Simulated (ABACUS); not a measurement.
## Sn: equation of state with PBE

Sn:

```
Sn
1.0
     0.00000    3.23334    3.23334
     3.23334    0.00000    3.23334
     3.23334    3.23334    0.00000
Sn
2
Direct
  0.75000 0.75000 0.75000
  0.50000 0.50000 0.50000
```

This isn't the form of Sn at room conditions, which is tetragonal (white tin).

```yaml
Program: ABACUS 3.10.1
Task: equation of state
Functional: PBE
Potentials_or_basis: PseudoDojo NC SR 0.4.1 PBE standard
Cutoff: 993 eV
Density_cutoff: 3973 eV
Basis: plane waves
k_mesh: 7 × 7 × 7
Occupations: fermi-dirac, width 0.05 eV
Spin: no spin polarisation
```

```json
{"Equilibrium volume": "36.91 Å³/atom (rough: see the caveat)", "Bulk modulus": "36 GPa (rough)"}
```

Energy against volume, from the lowest point:
| volume (Å³/atom) | energy (meV/atom) |
| --- | --- |
| 31.775 | 103.29 |
| 32.451 | 73.69 |
| 33.127 | 49.77 |
| 33.803 | 30.94 |
| 34.479 | 16.68 |
| 35.155 | 6.51 |
| 35.831 | 0.00 |

All runs of the series together: 42 s on 4 threads of Intel(R) Xeon(R) 6975P-C (Granite Rapids) (shared host).

Caveat: the minimum lies near or beyond the end of the volumes run.
